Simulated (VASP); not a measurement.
**MnPt3 under changes of volume**

One of the cells (15.126 Å³/atom); the others are scaled copies at fixed shape and fractional positions:

```
CELL_PARAMETERS angstrom
3.92583 0.00000 0.00000
0.00000 3.92583 0.00000
0.00000 0.00000 3.92583
ATOMIC_POSITIONS crystal
Pt 0.50000 0.50000 0.00000
Pt 0.50000 0.00000 0.50000
Pt 0.00000 0.50000 0.50000
Mn 0.00000 0.00000 0.00000
```

| Property | Result |
| --- | --- |
| Program | VASP 6.6.1 |
| Functional | PBE |
| Potentials or basis | VASP PAW PBE potentials, release 64 (Pt, Mn_pv) |
| Cutoff | 520 eV |
| k mesh | 7 × 7 × 7 |
| Occupations | fermi-dirac, width 0.05 eV |
| Spin | collinear spin, ferromagnetic start |
| Starting moments | [0.0, 0.0, 0.0, 4.0] μB |

| volume (Å³/atom) | energy over the lowest point (meV/atom) | pressure (GPa) | moment (μB per cell) |
| --- | --- | --- | --- |
| 13.940 | ? | ? | ? |
| 14.237 | 40.34 | 15.4 | 4.21 |
| 14.533 | 17.07 | 9.6 | 4.22 |
| 15.126 | 0.00 | -0.2 | 4.23 |
| 15.423 | 3.97 | -4.2 | 4.24 |
| 15.720 | 14.95 | -7.7 | 4.24 |

Task: What does the run at 13.940 Å³/atom give?

Result: Energy over the lowest point 75.17 meV/atom; pressure 22.0 GPa; moment 4.20 μB per cell.

Worked out: A Birch-Murnaghan fit of order 3 (a polynomial in V^(-2/3)) to the other rows has its minimum at 15.12 Å³/atom with B0 = V·E''(V) = 220 GPa and B' = 5.5. It gives 75.37 meV/atom at 13.940 Å³/atom, against the run's 75.17, and -dE/dV = 22.3 GPa, against 22.0. A straight line through the other rows of the moment, of slope 0.0208 μB per Å³/atom, extrapolates to 4.21 μB, against the run's 4.20.

Energies are extrapolated to zero smearing.

Cost: 6 timed runs behind this (PBE equation of state; inputs of 4 atoms) took 2.7 to 3.9 min of wall time each (median 2.8 min), on one MPI rank of AMD EPYC 7571. Launch command: `mpirun -np 1 vasp_std > vasp.out`. The hosts were shared, so the times are rough.
